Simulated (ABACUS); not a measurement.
# YSe: equation of state with PBE

The system is YSe.

```xyz
2
Lattice="0.0000 2.8515 2.8515 2.8515 0.0000 2.8515 2.8515 2.8515 0.0000" Properties=species:S:1:pos:R:3 pbc="T T T"
Y     2.8515    2.8515    2.8515
Se    0.0000    0.0000    0.0000
```

* Program: ABACUS 3.10.1
* Task: equation of state
* Functional: PBE
* Potentials or basis: PseudoDojo NC SR 0.4.1 PBE standard
* Cutoff: 1361 eV
* Density cutoff: 5442 eV
* Basis: TZDP LCAO (the cutoffs set its grid)
* k mesh: 8 × 8 × 8
* Occupations: fermi-dirac, width 0.05 eV
* Spin: no spin polarisation

* Equilibrium volume: 24.10 Å³/atom
* Bulk modulus: 78 GPa
* Pressure derivative of the bulk modulus: 4.5 (rough: it moves with the points fitted)

Energy against volume, from the lowest point:
| volume (Å³/atom) | energy (meV/atom) |
| --- | --- |
| 21.795 | 64.40 |
| 22.258 | 39.49 |
| 22.722 | 21.29 |
| 23.186 | 9.09 |
| 23.649 | 2.18 |
| 24.113 | 0.00 |
| 24.577 | 2.34 |

All runs of the series together: 74 s on 4 threads of AMD EPYC 7B13 (Zen 3) (shared host).

Caveat: the atomic orbitals were generated for these runs and aren't a published set; the basis of atomic orbitals isn't converged, which shifts pressures, moduli and gaps. Zero-point motion and thermal expansion aren't in these numbers.
